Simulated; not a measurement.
Runs of the program on TiPd. Symmetry: Pmma, No. 51, orthorhombic system. The conventional cell has a = 4.570 Å, b = 2.775 Å, c = 4.876 Å, α = 90.00°, β = 90.00°, γ = 90.00°. Around Pd (site symmetry mm2) lie 8 Ti at 2.73 to 2.87 Å and 4 Pd at 2.78 to 2.92 Å. Around Ti (site symmetry mm2) lie 8 Pd at 2.73 to 2.87 Å and 4 Ti at 2.78 to 3.02 Å. The cell comes from a database or a generator and needn't be the stable form of this composition.

| task | level | cutoff (eV) | basis error allowed | pressure (GPa) | largest force (eV/Å) |
| --- | --- | --- | --- | --- | --- |
| band structure | LDA | 243 | 0.002 eV/atom | -9.0 | 0.06 |
| single point | PBEsol | 262 | 0.001 eV/atom | -4.0 | 0.01 |
| band structure | PBEsol | 243 | 0.002 eV/atom | -4.0 | 0.01 |
| band structure | r2SCAN | 243 | 0.002 eV/atom | (a) | 0.04 |

Alike in all rows: potentials or basis all-electron LAPW, scalar-relativistic; no spin polarisation; cell as given; k mesh 6 × 10 × 6; smearing fermi-dirac 0.05 eV.

Task: Fill in the values left out.

Result: (a) -0.4.

Not every run made on this cell is shown here.

Wall times with 4 atoms in the input: PBEsol band structure, 55 s; LDA band structure, 55 s; r2SCAN band structure, 62 s; PBEsol single point, 64 s. They ran on 2 threads of Arm Neoverse V1. This isn't a like-for-like benchmark. The hosts were shared, and the program was a development build.
